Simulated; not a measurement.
**SrAlGeH under changes of volume**

One of the cells (19.570 Å³/atom); the others are scaled copies at fixed shape and fractional positions:

```
Sr Ge Al H
1.0
     4.26579    0.00000    0.00000
    -2.13290    3.69428    0.00000
     0.00000    0.00000    4.96727
Sr Ge Al H
1 1 1 1
Direct
  0.33333 0.66667 0.00460
  0.66667 0.33333 0.56130
  0.00000 0.00000 0.45805
  0.00000 0.00000 0.10525
```

The cell comes from a database or a generator and needn't be the stable form of this composition.

```yaml
Program: an electronic-structure code
Functional: PBE
Potentials_or_basis: built-in PAW
Cutoff: "420 eV (not typed: the program's choice for these potentials)"
k_mesh: 7 × 7 × 6
Occupations: fermi-dirac, width 0.05 eV
Spin: no spin polarisation
```

```tsv
volume (Å³/atom)	energy over the lowest point (meV/atom)	pressure (GPa)	gap on the mesh (eV)	largest force (eV/Å)
18.396	14.63	4.1	0.73	0.154
18.787	6.52	2.6	0.72	0.092
19.178	?	?	?	?
19.570	0.00	0.1	0.70	0.045
19.961	0.96	-0.9	0.69	0.069
20.353	4.36	-1.9	0.68	0.116
20.744	9.97	-2.7	0.67	0.159
```

**Question.** What does the run at 19.178 Å³/atom give?

**Answer.** Energy over the lowest point 1.75 meV/atom; pressure 1.3 GPa; gap on the mesh 0.71 eV; largest force 0.047 eV/Å.

Worked out: A Birch-Murnaghan fit of order 3 (a polynomial in V^(-2/3)) to the other rows has its minimum at 19.62 Å³/atom with B0 = V·E''(V) = 55 GPa and B' = 4.2 at fixed shape and positions, which overstates the stiffness. It gives 1.76 meV/atom at 19.178 Å³/atom, against the run's 1.75, and -dE/dV = 1.3 GPa, against 1.3. A straight line through the other rows of the gap, of slope -0.499 eV per unit of ln V, gives 0.71 eV, against the run's 0.71.

Energies are extrapolated to zero smearing.

Caveats: odd divisions of the mesh miss points on the zone boundary, where band edges often lie, so the gap on the mesh can be too wide.

A mesh can miss the band edges. Spin-orbit coupling on Ge, Sr is left out.

Run times: 7 timed runs behind this (PBE single point; inputs of 4 atoms) needed 1.6 to 2.2 s of wall time each (median 1.7 s), on 2 threads of Intel Xeon 6975P-C (Granite Rapids). Launch command: `dft run input.yaml --threads 2 --pin off --max-ram 5120MiB --backend cpu --events-out ev --progress --plain --runs-dir out`. The hosts were shared, so the times are rough. The program was a development build.
